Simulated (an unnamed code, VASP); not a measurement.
Two plane-wave programs on AlP

```
CELL_PARAMETERS angstrom
3.81964 0.00000 0.00000
-1.90982 3.30791 0.00000
0.00000 0.00000 6.60405
ATOMIC_POSITIONS crystal
Al 0.33333 0.66667 0.00004
Al 0.66667 0.33333 0.50004
P 0.33333 0.66667 0.37496
P 0.66667 0.33333 0.87496
```

Change from the starting cell: mode 8 frozen in at +0.000 Å, strain +e along z and -e/2 along x and y +0.0350.

Alike in both runs: task single point; functional PBE; k mesh 9 × 9 × 4; occupations gaussian, width 0.05 eV; no spin polarisation.

|  | VASP | unnamed code |
| --- | --- | --- |
| version | VASP 6.6.1 | unnamed code |
| potentials or method | VASP PAW PBE potentials, release 64 (Al, P) | scalar-relativistic, plane waves, PAW |
| plane-wave cutoff (eV) | 520 | 420 |
| valence electrons in the cell | 16 | 16 |

```csv
,VASP,unnamed code,unnamed code less VASP
gap on the k mesh at the Fermi level (eV),2.10,2.10,+0.003
least direct gap on the mesh (eV),2.69,2.69,+0.005
pressure (GPa),0.3,0.4,+0.09
largest component of the traceless stress (GPa),5.63,5.63,-0.002
rms of the force components (eV/Å),0.217,0.219,+0.0019
```

Atom by atom the forces differ by 0.002 eV/Å (rms over components).

Caveats: an odd mesh through Γ misses points on the zone boundary, where band edges often lie.

How long it took:

|  | VASP | unnamed code |
| --- | --- | --- |
| wall time | not given | 4.1 s |
| run on | 1 core | 1 thread |
| processor | Intel Xeon Platinum 8559C (Emerald Rapids) | Arm Neoverse V1 |
| launch command | `mpirun -np 1 vasp_std > vasp.out` | `dft run input.yaml --threads 1 --pin off --max-ram 2048MiB --backend cpu --events-out ev --progress --plain --runs-dir out` |

Each time is that of a single run on a shared host, so it is rough. A run may also have computed things that aren't shown. The unnamed code was a development build. These times show the scale of the cost.
